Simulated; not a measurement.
ZrGeSe: hydrostatic pressure series

Computed with DFT PBEsol, scalar-relativistic, plane waves, PAW. (420 eV cutoff, 10×10×4 k-mesh, Gaussian smearing of 0.10 eV, no spin polarisation)

The relaxed crystal:

```
CELL_PARAMETERS angstrom
3.68056 0.00000 0.00000
0.00000 3.68056 0.00000
0.00000 0.00000 8.26831
ATOMIC_POSITIONS crystal
Zr 0.00000 0.50000 0.26310
Zr 0.50000 0.00000 0.73690
Ge 0.00000 0.00000 0.00000
Ge 0.50000 0.50000 0.00000
Se 0.00000 0.50000 0.61995
Se 0.50000 0.00000 0.38005
```

Cell and atoms are relaxed at each pressure within the symmetry of the start, at zero temperature, so transitions that lower the symmetry aren't seen. The k-mesh given is that at zero pressure and may differ at others.

Problem. Give the structure at 1 GPa.

Solution.
```
CELL_PARAMETERS angstrom
3.67132 0.00000 0.00000
0.00000 3.67132 0.00000
0.00000 0.00000 8.24003
ATOMIC_POSITIONS crystal
Zr 0.00000 0.50000 0.26334
Zr 0.50000 0.00000 0.73666
Ge 0.00000 0.00000 0.00000
Ge 0.50000 0.50000 0.00000
Se 0.00000 0.50000 0.61959
Se 0.50000 0.00000 0.38041
```
The structure is tetragonal, space group P4/nmm (No. 129). Conventional cell: a = 3.671 Å, b = 3.671 Å, c = 8.240 Å, α = 90.00°, β = 90.00°, γ = 90.00°. Zr (site symmetry 4mm) is surrounded by 5 Se at 2.77 to 2.94 Å and 4 Ge at 2.84 Å. Ge (site symmetry -4m2) is surrounded by 4 Ge at 2.60 Å and 4 Zr at 2.84 Å. Se (site symmetry 4mm) has 5 Zr at 2.77 to 2.94 Å as nearest neighbours.

Run times: 8 of the runs behind this (inputs of 6 atoms) took 1.8 to 3.2 min of wall time each (median 2.3 min), on one thread of Arm Neoverse V1 or Arm Neoverse V2. Among them: PBEsol cell relaxation, 2.8 min. Launch command: `dft run input.yaml --threads 1 --pin off --max-ram 2560MiB --backend cpu --events-out ev --progress --plain --runs-dir out`. The hosts were shared, so the times are rough. The program was a development build.
